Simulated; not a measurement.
Input and command of a calculation (plane waves; scalar-relativistic PAW potentials unless the input names others):

```yaml
crystal:
  lattice:
    - [0.0, 3.150350825, 2.91983735]
    - [3.150350825, 0.0, 2.91983735]
    - [3.150350825, 3.150350825, 0.0]
  atoms:
    - { symbol: In, position: [0.0, 0.0, 0.0] }
    - { symbol: Sb, position: [0.5, 0.5, 0.5] }
basis:
  ecutwfc: 420
kpoints:
  mp_grid: { grid: [14, 14, 14] }
hamiltonian:
  xc: pbesol
scf:
  occupations: { method: gaussian, width: 0.15 }
  max_iter: 75
output:
  forces: true
  eigenvalues: true
  stress: true
magnetization:
  spin_polarized: [1, 2]
```

```bash
dft run input.yaml --threads 1 --pin off --max-ram 2560MiB --backend cpu --events-out ev --progress --plain --runs-dir out
```

Will this input run?

The program refuses it, because of a value of the wrong type (magnetization.spin_polarized: not typed → [1, 2]). Without that key it is accepted.

Abridged log:
```
Error: YAML parse error: error: line 23 column 19: expected string scalar
  --> <input>:23:19
   |
21 |   stress: true
22 | magnetization:
23 |   spin_polarized: [1, 2]
   |                   ^ expected string scalar
```